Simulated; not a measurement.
Geometry optimisation: input, command and trajectory.

```yaml
crystal:
  lattice:
    - [2.9463901126, -5.3585508512, 0.0]
    - [2.9463901126, 5.3585508512, 0.0]
    - [0.0, 0.0, 4.8397440991]
  atoms:
    - { symbol: Ti, position: [0.1763010422, 0.8236989578, 0.75] }
    - { symbol: Ti, position: [0.8236989578, 0.1763010422, 0.25] }
    - { symbol: Ti, position: [0.1674711718, 0.3147833014, 0.75] }
    - { symbol: Ti, position: [0.3147833014, 0.1674711718, 0.25] }
    - { symbol: Ti, position: [0.8325288282, 0.6852166986, 0.25] }
    - { symbol: Ti, position: [0.6852166986, 0.8325288282, 0.75] }
    - { symbol: Sn, position: [0.667166767, 0.332833233, 0.75] }
    - { symbol: Sn, position: [0.332833233, 0.667166767, 0.25] }
basis:
  ecutwfc: 420
kpoints:
  mp_grid: { grid: [8, 8, 8] }
hamiltonian:
  xc: pbe
scf:
  occupations: { method: gaussian, width: 0.1 }
output:
  forces: true
  stress: true
  eigenvalues: true
relax:
  adjacent_minimum: "off"
  f_tol: 0.01
  max_steps: 30
  cell: { stress_tol: 0.1, fix: [volume] }
```

```bash
dft run input.yaml --threads 2 --pin off --max-ram 5120MiB --backend cpu --events-out ev --progress --plain --runs-dir out
```

All numbers below come from an electronic-structure code, DFT PBE, scalar-relativistic, plane waves, PAW.

The volume is held at 1.06 times that of the relaxed cell.

Of 4 frames 3 are shown, positions in Å and forces in eV/Å; the SCF threshold varies from step to step. Steps run on the plane waves of an earlier cell, with a Pulay correction in the pressure. The basis is chosen afresh for the last frame, the zero of the energies, and at times for earlier ones too; energy and pressure step there, also at an unchanged geometry.

```xyz
8
Lattice="2.9464 -5.3586 0.0000 2.9464 5.3586 0.0000 0.0000 0.0000 4.8397" Properties=species:S:1:pos:R:3:forces:R:3 pbc="T T T" step=1 free_energy_over_end_meV_per_atom=0.03 pressure_GPa=-5.98
Ti    2.9464    3.4691    3.6298    0.0000    0.0242    0.0000
Ti    2.9464   -3.4691    1.2099    0.0000   -0.0242    0.0000
Ti    1.4209    0.7894    3.6298   -0.0094   -0.0078    0.0000
Ti    1.4209   -0.7894    1.2099   -0.0094    0.0078    0.0000
Ti    4.4719   -0.7894    1.2099    0.0094    0.0078    0.0000
Ti    4.4719    0.7894    3.6298    0.0094   -0.0078    0.0000
Sn    2.9464   -1.7915    3.6298    0.0000    0.0144    0.0000
Sn    2.9464    1.7915    1.2099    0.0000   -0.0144    0.0000
8
Lattice="2.9488 -5.3593 0.0000 2.9488 5.3593 0.0000 0.0000 0.0000 4.8352" Properties=species:S:1:pos:R:3:forces:R:3 pbc="T T T" step=2 free_energy_over_end_meV_per_atom=0.01 pressure_GPa=-5.96
Ti    2.9488    3.4764    3.6264    0.0000   -0.0136    0.0000
Ti    2.9488   -3.4764    1.2088    0.0000    0.0136    0.0000
Ti    1.4200    0.7892    3.6264    0.0002    0.0056    0.0000
Ti    1.4200   -0.7892    1.2088    0.0002   -0.0056    0.0000
Ti    4.4775   -0.7892    1.2088   -0.0002   -0.0056    0.0000
Ti    4.4775    0.7892    3.6264   -0.0002    0.0056    0.0000
Sn    2.9488   -1.7869    3.6264    0.0000   -0.0255    0.0000
Sn    2.9488    1.7869    1.2088    0.0000    0.0255    0.0000
8
Lattice="2.9487 -5.3588 0.0000 2.9487 5.3588 0.0000 0.0000 0.0000 4.8357" Properties=species:S:1:pos:R:3:forces:R:3 pbc="T T T" step=4 free_energy_over_end_meV_per_atom=0.00 pressure_GPa=-5.97
Ti    2.9487    3.4744    3.6268    0.0000    0.0000    0.0000
Ti    2.9487   -3.4744    1.2089    0.0000    0.0000    0.0000
Ti    1.4205    0.7890    3.6268    0.0006    0.0007    0.0000
Ti    1.4205   -0.7890    1.2089    0.0006   -0.0007    0.0000
Ti    4.4769   -0.7890    1.2089   -0.0006   -0.0007    0.0000
Ti    4.4769    0.7890    3.6268   -0.0006    0.0007    0.0000
Sn    2.9487   -1.7899    3.6268    0.0000   -0.0005    0.0000
Sn    2.9487    1.7899    1.2089    0.0000    0.0005    0.0000
```

Time: 2.1 min on 2 threads of Arm Neoverse V2 (shared host), peak memory 0.95 GiB.